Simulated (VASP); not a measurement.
**A VASP 6.6.1 single-point calculation on Cu3N**

INCAR

```
NSW = 0
MAXMIX = 5
SIGMA = 0.02
GGA = PE
ISIF = 2
NBANDS = 27
ISMEAR = -1
LASPH = .TRUE.
PREC = Accurate
LREAL = .FALSE.
NELMDL = -8
NELM = 120
LCHARG = .FALSE.
EDIFF = 1E-7
ENCUT = 520
IBRION = -1
LWAVE = .FALSE.
```

KPOINTS

```
KPOINTS created by Atomic Simulation Environment
0
Gamma
6 6 6
0 0 0
```

POSCAR

```
Cu N
 1.0000000000000000
     3.9822490188000002    0.0000000000000000    0.0000000000000000
     0.0000000000000000    3.7893700817000000    0.0000000000000000
     0.0000000000000000    0.0000000000000000    3.7893700817000000
 Cu  N
   3   1
Cartesian
  1.9911245094000001  0.0000000000000000  0.0000000000000000
  0.0000000000000000  1.8946850408500000  0.0000000000000000
  0.0000000000000000  0.0000000000000000  1.8946850408500000
  0.0000000000000000  0.0000000000000000  0.0000000000000000
```

The recommended PBE PAW datasets give the neutral cell 38 valence electrons.

Command

```
mpirun -np 1 vasp_std
```

OSZICAR

```
N       E                     dE             d eps       ncg     rms          rms(c)
DAV:   1     0.294082683871E+03    0.29408E+03   -0.17462E+04  2184   0.221E+03
DAV:   2     0.130346520172E+02   -0.28105E+03   -0.26802E+03  2181   0.364E+02
DAV:   3    -0.214365703056E+02   -0.34471E+02   -0.33064E+02  2879   0.156E+02
DAV:   4    -0.228422002878E+02   -0.14056E+01   -0.13888E+01  3017   0.343E+01
DAV:   5    -0.228573612236E+02   -0.15161E-01   -0.15155E-01  2895   0.342E+00
DAV:   6    -0.228576868551E+02   -0.32563E-03   -0.32562E-03  2904   0.366E-01
DAV:   7    -0.228576995310E+02   -0.12676E-04   -0.12676E-04  2878   0.601E-02
DAV:   8    -0.228577001823E+02   -0.65139E-06   -0.65218E-06  2241   0.116E-02    0.156E+01
DAV:   9    -0.207437804938E+02    0.21139E+01   -0.36214E+01  2903   0.132E+02    0.103E+01
DAV:  10    -0.183280005901E+02    0.24158E+01   -0.94688E+00  2616   0.761E+01    0.256E+00
DAV:  11    -0.183564158847E+02   -0.28415E-01   -0.77480E-01  2888   0.101E+01    0.144E+00
DAV:  12    -0.183422304053E+02    0.14185E-01   -0.80307E-02  2972   0.144E+01    0.884E-01
DAV:  13    -0.183306332742E+02    0.11597E-01   -0.26393E-02  2687   0.985E+00    0.224E-01
DAV:  14    -0.183306416775E+02   -0.84033E-05   -0.94704E-03  3600   0.282E+00    0.151E-01
DAV:  15    -0.183304568064E+02    0.18487E-03   -0.22132E-03  3089   0.235E+00    0.842E-02
DAV:  16    -0.183304571539E+02   -0.34747E-06   -0.22761E-04  3243   0.630E-01    0.506E-02
DAV:  17    -0.183304748478E+02   -0.17694E-04   -0.55348E-05  3226   0.206E-01    0.207E-02
DAV:  18    -0.183304792222E+02   -0.43744E-05   -0.16006E-05  2635   0.116E-01    0.549E-03
DAV:  19    -0.183304794880E+02   -0.26584E-06   -0.44085E-06  2984   0.513E-02    0.313E-03
DAV:  20    -0.183304794815E+02    0.65029E-08   -0.10358E-06  2891   0.370E-02    0.166E-03
DAV:  21    -0.183304795362E+02   -0.54700E-07   -0.17006E-07  2042   0.185E-02
   1 F= -.18330480E+02 E0= -.18330476E+02  d E =-.625521E-05
```

From OUTCAR

```
k-points           NKPTS =     40   k-points in BZ     NKDIM =     40   number of bands    NBANDS=     27

   NELECT =      38.0000    total number of electrons

   dimension x,y,z NGX =    30 NGY =   28 NGZ =   28
   dimension x,y,z NGXF=    60 NGYF=   56 NGZF=   56

  energy-cutoff  :      520.00
  volume of cell :       57.18
      direct lattice vectors                 reciprocal lattice vectors
     3.982249019  0.000000000  0.000000000     0.251114382  0.000000000  0.000000000
     0.000000000  3.789370082  0.000000000     0.000000000  0.263896104  0.000000000
     0.000000000  0.000000000  3.789370082     0.000000000  0.000000000  0.263896104

 k-points in reciprocal lattice and weights: KPOINTS created by Atomic Simulation Env
   0.00000000  0.00000000  0.00000000       0.005
   0.16666667  0.00000000  0.00000000       0.009
   0.33333333  0.00000000  0.00000000       0.009
   0.50000000  0.00000000  0.00000000       0.005
   0.00000000  0.16666667  0.00000000       0.019
   0.16666667  0.16666667  0.00000000       0.037
   0.33333333  0.16666667  0.00000000       0.037
   0.50000000  0.16666667  0.00000000       0.019
   ...

 E-fermi :   4.7512

 k-point     1 :       0.0000    0.0000    0.0000
  band No.  band energies     occupation
      1     -11.9596      2.00000
      2      -0.4589      2.00000
      3      -0.0537      2.00000
      4       0.0463      2.00000
      5       0.0463      2.00000
      6       0.8172      2.00000
      7       0.9567      2.00000
      8       0.9567      2.00000
      9       1.1957      2.00000
     10       1.3924      2.00000
     11       2.1387      2.00000
     12       2.2150      2.00000
     13       2.3107      2.00000
     14       2.3107      2.00000
     15       2.4327      2.00000
     16       2.8537      2.00000
     17       2.8559      2.00000
     18       2.8559      2.00000
     19       2.8836      2.00000
     20       5.5069      0.00000
     21       9.3911      0.00000
     22      10.1775      0.00000
     23      10.7564      0.00000
     24      11.3699      0.00000
     25      11.3699      0.00000
     26      16.4318      0.00000
     27      16.7802      0.00000

 k-point     2 :       0.1667    0.0000    0.0000
  band No.  band energies     occupation
      1     -11.8885      2.00000
      2      -1.0185      2.00000
      3      -0.1409      2.00000
      4      -0.1409      2.00000
      5      -0.0340      2.00000
      6       0.8348      2.00000
      7       1.1386      2.00000
      8       1.1386      2.00000
      9       1.2331      2.00000
     10       1.4950      2.00000
     11       2.1389      2.00000
     12       2.3149      2.00000
     13       2.3149      2.00000
     14       2.4126      2.00000
     15       2.4139      2.00000
     16       2.8135      2.00000
     17       2.8538      2.00000
     18       2.9126      2.00000
     19       2.9126      2.00000
     20       5.8038      0.00000
     21       8.5151      0.00000
     22      10.3345      0.00000
     23      11.4787      0.00000
     24      11.4787      0.00000
     25      11.9055      0.00000
     26      15.2085      0.00000
     27      15.7548      0.00000

 ...

  Total       -2.3160933      0.5980059      0.5980059     -0.0000000      0.0000000      0.0000000
  in kB      -64.8939452     16.7553548     16.7553548     -0.0000000      0.0000000      0.0000000
  external PRESSURE =     -10.4610785 kB  Pullay stress =       0.0000000 kB

 POSITION                                       TOTAL-FORCE (eV/Angst)
 -----------------------------------------------------------------------------------
      1.99112      0.00000      0.00000         0.000000      0.000000      0.000000
      0.00000      1.89469      0.00000         0.000000      0.000000      0.000000
      0.00000      0.00000      1.89469         0.000000      0.000000      0.000000
      0.00000      0.00000      0.00000         0.000000      0.000000      0.000000
 -----------------------------------------------------------------------------------
    total drift:                                0.000000      0.000000      0.000000

  FREE ENERGIE OF THE ION-ELECTRON SYSTEM (eV)
  ---------------------------------------------------
  free  energy   TOTEN  =       -18.3304795362 eV

  energy  without entropy=      -18.3304732810  energy(sigma->0) =      -18.33047641
```

It converged. Results: gap between bands v and c on the k mesh 0.28 eV; least direct gap on the k mesh 0.72 eV; pressure -1.0 GPa. Band v is the last that the valence electrons fill when counted band by band, and c is the next.

On sound settings PBE gives a gap of 0.28 eV on its mesh and a pressure of -1.1 GPa for the intended cell.

The run took about 71 s on one core of a shared host (Intel Xeon Platinum 8488C) and held 0.19 GiB at most.
